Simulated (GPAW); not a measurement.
TiP:

```xyz
4
Lattice="4.2339 0.0000 0.0000 -2.1170 3.6667 0.0000 0.0000 0.0000 4.8709" Properties=species:S:1:pos:R:3 pbc="T T T"
Ti    0.0000    2.4444    1.2177
Ti    2.1170    1.2222    3.6532
P     2.1170    1.2222    1.2177
P     0.0000    2.4444    3.6532
```

The cell comes from a database or a generator and needn't be the stable form of this composition.

```yaml
Program: GPAW 26.7.0
Task: relaxation of cell and atoms
Functional: PBEsol
Dispersion: D3(BJ)+ATM
Potentials_or_basis: PAW data sets generated in the run's folder for this functional
Cutoff: 600 eV
Basis: pw
k_mesh: 5 × 5 × 4
Occupations: fermi-dirac, width 0.05 eV
Spin: no spin polarisation
```

At the start: pressure -6.4 GPa; volume 18.90 Å³/atom.

Question: Where does the relaxation end?

Answer: Over 6 steps the energy falls by 21.1 meV/atom and the volume is 17.81 Å³/atom (-5.8 %); space group P6_3/mmc (No. 194, to 0.05 Å).

The path:
```tsv
step	energy change (eV)	largest force (eV/Å)	pressure (GPa)	volume (Å³)
1	0.0000	0.0000	-6.44	75.62
2	-0.0218	0.0000	-5.66	75.00
3	-0.0827	0.0001	0.39	70.97
4	-0.0838	0.0001	-0.02	71.21
5	-0.0840	0.0000	-0.08	71.23
6	-0.0845	0.0000	-0.10	71.23
```

Final structure:
```cif
data_structure
_symmetry_space_group_name_H-M 'P 1'
_symmetry_Int_Tables_number 1
_cell_length_a 4.1453
_cell_length_b 4.1453
_cell_length_c 4.7862
_cell_angle_alpha 90.000
_cell_angle_beta 90.000
_cell_angle_gamma 120.000
_cell_volume 71.23
loop_
_atom_site_label
_atom_site_type_symbol
_atom_site_fract_x
_atom_site_fract_y
_atom_site_fract_z
_atom_site_occupancy
Ti1 Ti 0.33333 0.66667 0.25000 1
Ti2 Ti 0.66667 0.33333 0.75000 1
P1 P 0.66667 0.33333 0.25000 1
P2 P 0.33333 0.66667 0.75000 1
```

Caveat: the real-space grid changes only in steps as the cell moves; pairwise dispersion overbinds metals, which lowers pressure and volume.

Run time: the GPAW run behind this (4 atoms in its input) took 2.3 min of wall time on one thread of Arm Neoverse V1. The host was shared with other jobs, which can slow a run.
